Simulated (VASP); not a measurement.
**VASP 6.6.1 run: AgBr**

INCAR

```
IBRION = -1
PREC = Accurate
LWAVE = .FALSE.
LASPH = .TRUE.
LDAUJ = 0 0
LMAXMIX = 4
LREAL = .FALSE.
IVDW = 20
ENCUT = 520
LDAUU = 1.0 0
LCHARG = .FALSE.
ISYM = 3
LDAUTYPE = 2
NSW = 0
GGA = PE
LDAU = .TRUE.
ISMEAR = -1
ISIF = 2
SIGMA = 0.02
NELM = 120
NBANDS = 16
EDIFF = 1E-7
LDAUL = 2 -1
```

KPOINTS

```
KPOINTS created by Atomic Simulation Environment
0
Gamma
8 8 8
0 0 0
```

POSCAR

```
Ag Br
 1.0000000000000000
     0.0000000000000000    2.8693309254999999    2.8927623000999998
     2.8693309254999999    0.0000000000000000    2.8927623000999998
     2.8693309254999999    2.8693309254999999    0.0000000000000000
 Ag  Br
   1   1
Cartesian
  0.0000000000000000  0.0000000000000000  0.0000000000000000
  2.8693309254999999  2.8693309254999999  2.8927623000999998
```

The recommended PBE PAW datasets give the neutral cell 18 valence electrons.

Command

```
mpirun -np 1 vasp_std
```

Question: Predict the outcome of this run.

Answer: VASP stopped with an error.

OSZICAR

```
N       E                     dE             d eps       ncg     rms          rms(c)
DAV:   1     0.100524988155E+03    0.10052E+03   -0.83269E+03  1920   0.992E+02
DAV:   2    -0.114884769065E+01   -0.10167E+03   -0.94409E+02  2360   0.216E+02
DAV:   3    -0.478320436129E+01   -0.36344E+01   -0.36254E+01  2272   0.428E+01
DAV:   4    -0.480267968972E+01   -0.19475E-01   -0.19474E-01  2480   0.343E+00
DAV:   5    -0.480287018211E+01   -0.19049E-03   -0.19049E-03  2272   0.327E-01
```

Standard output (part)

```
POSCAR found type information on POSCAR AgBr
 POSCAR found :  2 types and       2 ions
 LDA part: xc-table for (Slater+PW92), standard interpolation
 POSCAR, INCAR and KPOINTS ok, starting setup
 WAVECAR not read
 entering main loop
|                     _     ____    _    _    _____     _                     |
|                    | |   | |_) | | |  | | | |  __    | |                    |
|                    |_|   |  _ <  | |  | | | | |_ |   |_|                    |
|                     _    | |_) | | |__| | | |__| |    _                     |
|     internal error in CHECK_FULL_KPOINTS: KPOINTS_FULL not properly         |
|     initialised                                                             |
|     If you are not a developer, you should not encounter this problem.      |
|     Please submit a bug report.                                             |
```

The VASP run behind this (2 atoms in its input) lasted 14 s of wall time on one MPI rank of Intel Xeon Platinum 8488C. The host was shared with other jobs.
